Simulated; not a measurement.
The system is TiCo3.

```
Co Ti
1.0
     3.57100    0.00000    0.00000
     0.00000    3.57100    0.00000
     0.00000    0.00000    3.57100
Co Ti
3 1
Cartesian
  1.7855 1.7855 0.0000
  1.7855 0.0000 1.7855
  0.0000 1.7855 1.7855
  0.0000 0.0000 0.0000
```

Base run:

| Item | Value |
| --- | --- |
| Program | unnamed code |
| Functional | PBE |
| Potentials or basis | built-in PAW |
| Cutoff | 420 eV (not typed: the program's choice for these potentials) |
| k mesh | 8 × 8 × 8 |
| Occupations | fermi-dirac, width 0.05 eV |
| Spin | no spin polarisation |

Its results: band gap on the k mesh none (metal or under the smearing width); pressure 0.8 GPa.

Problem. The run is repeated on the same cell with these changes: spin from no spin polarisation to collinear spin, ferrimagnetic start. What comes out?

Solution. Band gap on the k mesh none (metal or under the smearing width); pressure 5.7 GPa; net moment 2.56 μB per cell; site moments Co +1.04; Ti -0.35 μB.

Caveats: the starting moments weren't kept (some runs).

Of two timed runs behind this (PBE single point; inputs of 4 atoms), the shorter took 1.6 s of wall time and the longer 21 s, on 2 threads of Arm Neoverse V2. The hosts were shared, and the program was a development build.
